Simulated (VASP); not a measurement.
Crystal: TaS2.

```
Ta S
1.0
     3.33852    0.00000    0.00000
    -1.66926    2.89124    0.00000
     0.00000    0.00000   12.55107
Ta S
2 4
Direct
  0.00000 0.00000 0.75000
  0.00000 0.00000 0.25000
  0.33333 0.66667 0.37347
  0.66667 0.33333 0.87347
  0.66667 0.33333 0.62653
  0.33333 0.66667 0.12653
```

The cell is a database's computed one.

* Program: VASP 6.6.1
* Task: relaxation of cell and atoms
* Functional: PBE
* Dispersion: D4
* Potentials or basis: VASP PAW PBE potentials, release 64 (Ta_pv, S)
* Cutoff: 600 eV
* k mesh: 9 × 9 × 3
* Occupations: fermi-dirac, width 0.05 eV
* Spin: no spin polarisation

At the start: pressure -1.0 GPa; volume 20.19 Å³/atom.

Question: How do energy, volume and symmetry change on relaxing?

Answer: Over 12 steps the energy falls by 7.7 meV/atom and the volume is 18.98 Å³/atom (-6.0 %); space group P6_3/mmc (No. 194, to 0.05 Å).

The path:
```csv
step,energy change (eV),largest force (eV/Å),pressure (GPa),volume (Å³)
1,0.0000,0.1982,-1.00,121.15
2,-0.0131,0.1745,0.56,118.95
3,-0.0135,0.1779,0.32,119.26
4,-0.0168,0.0293,-0.68,119.35
5,-0.0169,0.0033,-0.52,119.34
6,-0.0209,0.0033,-0.49,118.88
7,-0.0315,0.0082,-0.36,117.52
8,-0.0447,0.0220,0.03,114.79
9,-0.0196,0.0395,1.26,109.34
10,-0.0454,0.0738,0.42,113.82
11,-0.0403,0.2070,-1.29,113.95
12,-0.0461,0.0012,-0.01,113.86
```

Final structure:
```
CELL_PARAMETERS angstrom
3.31217 0.00000 0.00000
-1.65608 2.86842 0.00000
0.00000 0.00000 11.98393
ATOMIC_POSITIONS crystal
Ta 0.00000 0.00000 0.75000
Ta 0.00000 0.00000 0.25000
S 0.33333 0.66667 0.38057
S 0.66667 0.33333 0.88057
S 0.66667 0.33333 0.61943
S 0.33333 0.66667 0.11943
```

The PBE+D4 cell relaxation behind this (6 atoms in its input) needed 11 min of wall time on one MPI rank of Intel Xeon Platinum 8559C (Emerald Rapids). The command was `mpirun -np 1 vasp_std > vasp.out`. The host was shared with other jobs, which can slow a run.
